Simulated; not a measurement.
# SiO2: the effect of functional

Crystal: SiO2.

```xyz
12
Lattice="8.2771 0.0000 0.0000 0.0000 4.4043 2.4810 0.0000 -4.4043 2.4810" Properties=species:S:1:pos:R:3 pbc="T T T"
Si    0.5187    1.4465    2.4589
Si    4.6573   -1.4465    2.4589
Si    3.6198    1.4465    2.4589
Si    7.7583   -1.4465    2.4589
O     7.9185    1.9088    3.7283
O     4.1385    0.0000    1.9679
O     0.3586   -1.9088    3.7283
O     6.2078   -1.3758    2.8908
O     3.7800   -1.9088    3.7283
O     2.0693    1.3758    2.8908
O     4.4971    1.9088    3.7283
O     0.0000    0.0000    1.9679
```

The cell comes from a database or a generator and needn't be the stable form of this composition.

Alike in all runs:

```yaml
Program: an electronic-structure code
Task: band structure
Potentials_or_basis: built-in PAW
k_mesh: 4 × 6 × 6
Occupations: fermi-dirac, width 0.05 eV
Spin: no spin polarisation
```

```csv
functional,cutoff,gap on the mesh (eV),pressure (GPa),largest force (eV/Å)
LDA,420 eV (not typed: the program's choice for these potentials),5.58,-1.5,0.10
PBEsol,420 eV (not typed: the program's choice for these potentials),?,?,?
r2SCAN,500 eV (not typed: the program's choice for these potentials),6.42,0.1,0.02
```

What does the run with functional PBEsol give?

gap on the mesh 5.78 eV; pressure 2.2 GPa; largest force 0.15 eV/Å.

Caveats: the PAW data sets come from PBE, with cores solved anew for the run's functional, which leaves a small shift of forces and pressure.

Wall time of the runs with 12 atoms in the input: PBEsol band structure, 38 s; r2SCAN band structure, 63 s; LDA band structure, 64 s. They ran on 4 threads of Arm Neoverse V1. Launch command: `dft run input.yaml --threads 4 --pin off --max-ram 11264MiB --backend cpu --events-out ev --progress --plain --runs-dir out`. This isn't a like-for-like benchmark. The hosts were shared, and the program was a development build.
